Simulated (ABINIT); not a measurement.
Write the native input for ABINIT 10.8.3 (patched build) that does the following.

* Task: equation of state
* Functional: PBEsol
* Potentials or basis: PseudoDojo NC SR PBEsol v0.4.1 standard
* Cutoff: 1116 eV
* k mesh: 11 × 11 × 11
* Occupations: fermi-dirac, width 0.05 eV
* Spin: no spin polarisation

The system is Ag.

```
CELL_PARAMETERS angstrom
-1.65565 1.65565 1.65565
1.65565 -1.65565 1.65565
1.65565 1.65565 -1.65565
ATOMIC_POSITIONS crystal
Ag 0.00000 0.00000 0.00000
```

This isn't the form of Ag at room conditions, which is fcc.

The input as run:

run.abi

```
ndtset 7
getwfk -1
scalecart1 3*0.9795861087
scalecart2 3*0.9864848297
scalecart3 3*0.9932883884
scalecart4 3*1.0000000000
scalecart5 3*1.0066227096
scalecart6 3*1.0131594038
scalecart7 3*1.0196128224

pp_dirpath "./"
pseudos "Ag.upf"

acell 3*1.0
rprim
    -3.1287326171     3.1287326171     3.1287326171
     3.1287326171    -3.1287326171     3.1287326171
     3.1287326171     3.1287326171    -3.1287326171
ntypat 1
znucl 47
natom 1
typat 1
xred
     0.0000000000     0.0000000000     0.0000000000

ecut 41.0

kptopt 1
ngkpt 11 11 11
nshiftk 1
shiftk 0.0 0.0 0.0

ixc -116133

nband 14
occopt 3
tsmear 0.05 eV

nstep 100
tolvrs 1.0e-10

iomode 3
prtwf 1
prtden 0
prteig 0
prtebands 0
enunit 2
```

Potentials or basis: PseudoDojo NC SR PBEsol v0.4.1 standard.

Command:

```bash
$ abinit run.abi > log 2>&1
```

It gave:

```
Equilibrium volume : 16.79 Å³/atom (rough: see the caveat)
Bulk modulus       : 117 GPa (rough)
```

Caveat: pressures at fixed basis lie under the slope of the energies; the minimum lies near or beyond the end of the volumes run.

It took 2.3 min on 1 thread of Arm Neoverse V2 (shared host), peak memory 0.11 GiB.
